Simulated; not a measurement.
**Strain response of TiZn$_{3}$**

Computed with DFT PBEsol, scalar-relativistic, plane waves, PAW. Run with 420 eV cutoff, 14×14×14 k-mesh, Gaussian smearing of 0.10 eV, no spin polarisation.

Starting point, cell and atoms relaxed:

```
Ti Zn
1.0
     3.85518    0.00000    0.00000
     0.00000    3.85518    0.00000
     0.00000    0.00000    3.85518
Ti Zn
1 3
Direct
  0.00000 0.00000 0.00000
  0.00000 0.50000 0.50000
  0.50000 0.00000 0.50000
  0.50000 0.50000 0.00000
```

Deformation: all cell vectors scaled alike, the atoms relaxed, all within the symmetry that the strain leaves. Energies are extrapolated to zero smearing. Stress is positive in compression, on the Cartesian axes of the cell above.

| strain (%) | ΔE (meV/atom) | a (Å) | b (Å) | c (Å) | σxx (GPa) | σyy (GPa) | σzz (GPa) |
| --- | --- | --- | --- | --- | --- | --- | --- |
| -6.0 | 206.9 | 3.624 | 3.624 | 3.624 | 32.59 | 32.59 | 32.59 |
| -4.0 | 84.9 | 3.701 | 3.701 | 3.701 | 18.58 | 18.58 | 18.58 |
| -2.0 | 19.5 | 3.778 | 3.778 | 3.778 | 7.94 | 7.94 | 7.94 |
| +0.0 | 0.0 | 3.855 | 3.855 | 3.855 | -0.04 | -0.04 | -0.04 |
| +2.0 | 17.5 | 3.932 | 3.932 | 3.932 | -5.97 | -5.97 | -5.97 |
| +4.0 | 64.6 | 4.009 | 4.009 | 4.009 | -10.29 | -10.29 | -10.29 |
| +6.0 | 135.3 | 4.086 | 4.086 | 4.086 | -13.37 | -13.37 | -13.37 |

Run times: 7 of the runs behind this (PBEsol single point; inputs of 4 atoms) took 12 to 19 s of wall time each (median 15 s), on one thread of Arm Neoverse V1. Launch command: `dft run input.yaml --threads 1 --pin off --max-ram 2560MiB --backend cpu --events-out ev --progress --plain --runs-dir out`. The hosts were shared with other jobs. The program was a development build.
